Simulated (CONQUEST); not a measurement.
HfTc:

```
Hf Tc
1.0
     3.27000    0.00000    0.00000
     0.00000    3.27000    0.00000
     0.00000    0.00000    3.27000
Hf Tc
1 1
Direct
  0.00000 0.00000 0.00000
  0.50000 0.50000 0.50000
```

```yaml
Program: CONQUEST 1.3
Task: single point
Functional: PBE
Potentials_or_basis: PseudoDojo NC PBE, DZP, grid cutoff 120 Ha
k_mesh: 8 × 8 × 8
Occupations: fermi-dirac, width 0.05 eV
Spin: no spin polarisation
```

On this cell: pressure 0.9 GPa; largest force zero by symmetry; band gap on the k mesh none (metal or under the smearing width).

The same run follows on a disturbed copy (atoms moved at random, drawn with an rms of 0.05 Å):

```
Hf Tc
1.0
     3.27000    0.00000    0.00000
     0.00000    3.27000    0.00000
     0.00000    0.00000    3.27000
Hf Tc
1 1
Direct
  0.00311 0.00564 0.00552
  0.49722 0.50447 0.49724
```

**Question.** What changes?

**Answer.** The energy (extrapolated to zero smearing) moves by +2.8 meV/atom; pressure 1.1 GPa; largest force 0.311 eV/Å; band gap on the k mesh none (metal or under the smearing width).

Forces in eV/Å, atoms in the order of the input:
```
Hf  -0.176 -0.042 -0.244
Tc   0.183  0.014  0.251
```

Stress tensor (GPa, compression positive):
```
 1.11 -0.03  0.06
-0.03  1.17 -0.01
 0.06 -0.01  1.08
```

The forces don't sum to zero, so they hold noise of the program's grid.

Caveats: the basis of atomic orbitals isn't converged, which shifts pressures, moduli and gaps.

Cost: of two timed runs behind this (PBE single point), the shorter took 1.9 min of wall time and the longer 2 min, on one thread of Intel Xeon Platinum 8375C (Ice Lake). Launch command: `OMP_NUM_THREADS=1 Conquest`. The hosts were shared, so the times are rough.
